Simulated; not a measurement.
The system is SiC (Moissanite 3C).

```xyz
2
Lattice="0.0000 2.1790 2.1790 2.1790 0.0000 2.1790 2.1790 2.1790 0.0000" Properties=species:S:1:pos:R:3 pbc="T T T"
Si    0.0000    0.0000    0.0000
C     3.2685    3.2685    3.2685
```

| Quantity | Value |
| --- | --- |
| Program | unnamed code |
| Task | phonons |
| Functional | PBEsol |
| Potentials or basis | built-in PAW |
| Cutoff | 420 eV (not typed: the program's choice for these potentials) |
| k mesh | 10 × 10 × 10 |
| Occupations | fixed |
| Spin | no spin polarisation |
| q mesh | 2 × 2 × 2 |
| Path | [["G", "X", "W", "K", "G", "L", "U", "W", "L", "K"], ["U", "X"]] |
| Points for each segment of the path | 8 |

**Question.** Is this structure dynamically stable at this level, and how far does the spectrum reach?

**Answer.** Yes, as far as this q mesh shows: no mode on the path is imaginary. The highest frequency is 956 cm⁻¹.

A q mesh this small can miss soft modes between its points.

Caveat: the q mesh is small, so phonon branches between its points and thermal values are rough.

Run time: the PBEsol phonon run behind this took 23 s of wall time on 2 threads of Arm Neoverse V1, with a peak memory of 0.45 GiB. The command was `dft run input.yaml --threads 2 --pin off --max-ram 5120MiB --backend cpu --events-out ev --progress --plain --runs-dir out`. The host was shared, and the program was a development build.
